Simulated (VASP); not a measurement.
# NaH: RPA pressure from two volumes

NaH, Fm-3m (no. 225), 2 atoms in the cell. PBE, RPA total energies; PAW potentials Na_sv_GW, H_GW (PBE set).

k mesh of the exchange step: 10 × 10 × 10; Volumes (share of the given one): 0.97, 1.03; Procedure: DFT and exact exchange, then all-in-one ACFDT.

## Input

INCAR.step1:
```
SYSTEM = NaH
ISMEAR = 0
SIGMA = 0.05
EDIFF = 1E-8
PREC = Accurate
LASPH = .True.
LREAL = .False.
LCHARG = .False.
ENCUT = 600
GGA = PE
LWAVE = .True.
ALGO = Normal
KPAR = 4
```

INCAR.step2:
```
SYSTEM = NaH
ISMEAR = 0
SIGMA = 0.05
EDIFF = 1E-8
PREC = Accurate
LASPH = .True.
LREAL = .False.
LCHARG = .False.
ENCUT = 600
GGA = PE
ALGO = Eigenval
NELM = 1
LWAVE = .False.
PRECFOCK = Normal
LHFCALC = .True.
AEXX = 1.0
ALDAC = 0.0
AGGAC = 0.0
HFRCUT = -1
KPAR = 4
```

INCAR.step3:
```
SYSTEM = NaH
ISMEAR = 0
SIGMA = 0.05
EDIFF = 1E-8
PREC = Accurate
LASPH = .True.
LREAL = .False.
LCHARG = .False.
ENCUT = 600
GGA = PE
ALGO = ACFDT
NOMEGA = 16
LWAVE = .False.
PRECFOCK = Normal
ESF_SPLINES = .True.
```

KPOINTS.step1:
```
Automatic mesh
0
Gamma
  10 10 10
  0 0 0
```

KPOINTS.step3:
```
Automatic mesh
0
Gamma
  3 3 3
  0 0 0
```

POSCAR.step1:
```
NaH
1.0
    0.0000000000      2.4153518502      2.4153518502
    2.4153518502      0.0000000000      2.4153518502
    2.4153518502      2.4153518502      0.0000000000
Na H
1 1
Direct
    0.0000000000      0.0000000000      0.0000000000
    0.5000000000      0.5000000000      0.5000000000
```

POSCAR.step4:
```
NaH
1.0
    0.0000000000      2.4641599871      2.4641599871
    2.4641599871      0.0000000000      2.4641599871
    2.4641599871      2.4641599871      0.0000000000
Na H
1 1
Direct
    0.0000000000      0.0000000000      0.0000000000
    0.5000000000      0.5000000000      0.5000000000
```

Commands (each step's output is kept before the next begins):
```
cat potpaw_PBE.64/Na_sv_GW/POTCAR potpaw_PBE.64/H_GW/POTCAR > POTCAR
cp INCAR.step1 INCAR
cp KPOINTS.step1 KPOINTS
cp POSCAR.step1 POSCAR
mpirun -np 4 vasp_std > vasp.out
cp INCAR.step2 INCAR
mpirun -np 4 vasp_std > vasp.out
rm WAVECAR CHG
cp INCAR.step3 INCAR
cp KPOINTS.step3 KPOINTS
mpirun -np 4 vasp_std > vasp.out
rm WAVECAR CHG
cp INCAR.step1 INCAR
cp KPOINTS.step1 KPOINTS
cp POSCAR.step4 POSCAR
mpirun -np 4 vasp_std > vasp.out
cp INCAR.step2 INCAR
mpirun -np 4 vasp_std > vasp.out
rm WAVECAR CHG
cp INCAR.step3 INCAR
cp KPOINTS.step3 KPOINTS
mpirun -np 4 vasp_std > vasp.out
```

## Result

- RPA pressure (GPa): -1.7
- Volumes (Å³/atom): 14.091, 14.963
- Energy, smaller less larger volume (meV/atom): -9.4
- Pressure with exact exchange and no correlation (GPa): 0.8
- Pressure from correlation alone (GPa): -2.6
- Pressure in PBE (GPa): -0.6

The pressure is the energy difference between the two volumes (0.97 and 1.03 of the given one) over their difference.

VASP 6.6.1 took 906 s on 4 cores (Intel Xeon Platinum 8488C (Sapphire Rapids)), a shared host.
